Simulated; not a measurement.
# Ag3Sn: one candidate structure

Where does Ag3Sn go from the start given, structure reported for this formula (Pmmn, No. 59)?

Method: DFT PBE, scalar-relativistic, plane waves, PAW.

**1. The structure to begin with**

Symmetry: Pmmn, No. 59, orthorhombic system. The conventional cell has a = 4.780 Å, b = 5.968 Å, c = 5.184 Å, α = 90.00°, β = 90.00°, γ = 90.00°. Ag (site symmetry m) has 8 Ag at 2.93 to 3.03 Å and 4 Sn at 2.95 to 3.02 Å as nearest neighbours. Around Ag (site symmetry mm2) lie 8 Ag at 2.94 to 3.03 Å and 4 Sn at 2.97 to 2.98 Å. Sn (site symmetry mm2) has 12 Ag at 2.95 to 3.02 Å as nearest neighbours.

Coordinates:

```cif
data_structure
_symmetry_space_group_name_H-M 'Pmmn:1'
_symmetry_Int_Tables_number 59
_cell_length_a 4.7802
_cell_length_b 5.9680
_cell_length_c 5.1843
_cell_angle_alpha 90.000
_cell_angle_beta 90.000
_cell_angle_gamma 90.000
_cell_volume 147.90
loop_
_atom_site_label
_atom_site_type_symbol
_atom_site_symmetry_multiplicity
_atom_site_Wyckoff_symbol
_atom_site_fract_x
_atom_site_fract_y
_atom_site_fract_z
_atom_site_occupancy
Ag1 Ag 4 e 0.00000 0.75000 0.33690 1
Ag2 Ag 2 b 0.50000 0.00000 0.17230 1
Sn1 Sn 2 a 0.00000 0.00000 0.83130 1
```

**2. Quick check of gap, pressure and forces**

File input.yaml:

```yaml
crystal:
  lattice:
    - [4.7802, 0.0, 0.0]
    - [0.0, 5.968, 0.0]
    - [0.0, 0.0, 5.1843]
  atoms:
    - { symbol: Ag, position: [0.0, 0.75, 0.3369] }
    - { symbol: Ag, position: [0.0, 0.25, 0.3369] }
    - { symbol: Ag, position: [0.5, 0.25, 0.6631] }
    - { symbol: Ag, position: [0.5, 0.75, 0.6631] }
    - { symbol: Ag, position: [0.5, 0.0, 0.1723] }
    - { symbol: Ag, position: [0.0, 0.5, 0.8277] }
    - { symbol: Sn, position: [0.0, 0.0, 0.8313] }
    - { symbol: Sn, position: [0.5, 0.5, 0.1687] }
basis:
  ecutwfc: 420
kpoints:
  mp_grid: { grid: [4, 4, 4] }
hamiltonian:
  xc: pbe
scf:
  occupations: { method: gaussian, width: 0.1 }
  lower_state_search: "off"
output:
  forces: true
  stress: true
  eigenvalues: true
```

On the command line:

```sh
> dft run input.yaml --threads 1 --pin off --max-ram 2560MiB --backend cpu --events-out ev --progress --plain --runs-dir out
```

What it wrote, shortened:

```text
Warning: RAYON_NUM_THREADS=1 ignored (pool sized by the plan → 1); use --threads N
[...]
Pseudopotentials: kind: paw
Pseudopotential: Ag, paw, valence charge 19, recommended cutoff 420 eV (normal), Ag.paw
Pseudopotential: Sn, paw, valence charge 14, recommended cutoff 420 eV (normal), Sn.paw
Functional definition: PBE
[...]
Crystal: 8 atoms, lattice volume = 147.899 Å³
Basis set: ecut = 420 eV, 2889 PW (Γ), exchange–correlation on 64×80×72 points (8 copies of the dense FFT grid, shifted against one another)
Bands: 86, of which v1, the nominal top of the filled ones, is band 71 counted from 1 (70 counted from 0)
Symmetry: 8 space group operations
Space group: Pmmn (ITA 59), of the structure as read, at distance tolerance 5.3e-5 Å
[...]
Entropy (-TS):   -0.011993 eV (-1.499 meV/atom)
Fermi energy:    16.351335 eV
[...]
--- Forces (eV/Å), atoms counted from 1 ---
  atom   1  Ag     0.00000000     0.00354770     0.00678036
  atom   2  Ag     0.00000000    -0.00354770     0.00678036
  atom   3  Ag    -0.00000000     0.00354770    -0.00678036
  atom   4  Ag     0.00000000    -0.00354770    -0.00678036
  atom   5  Ag    -0.00000000    -0.00000000     0.01790363
  atom   6  Ag     0.00000000     0.00000000    -0.01790363
  atom   7  Sn    -0.00000000     0.00000000     0.03270606
  atom   8  Sn     0.00000000    -0.00000000    -0.03270606
[...]
--- Stress (GPa, compression-positive) ---
        3.314619       0.000000      -0.000000
        0.000000       5.190350      -0.000000
       -0.000000      -0.000000       4.237340
  P = ⅓ Tr σ = 4.2474 GPa (42.474 kbar)
--- Band table (eV; the first three rows and the last of 27) ---
[...]
```

It took 19 s on 1 thread of Arm Neoverse V1, shared host; peak memory 0.53 GiB.

From the probe: pressure 4.2 GPa, largest force 0.03 eV/Å, gap on this mesh none (metal). Stress or forces are large, so a loose relaxation on a coarse mesh comes first.

(Part 1 of 4 ends here.)
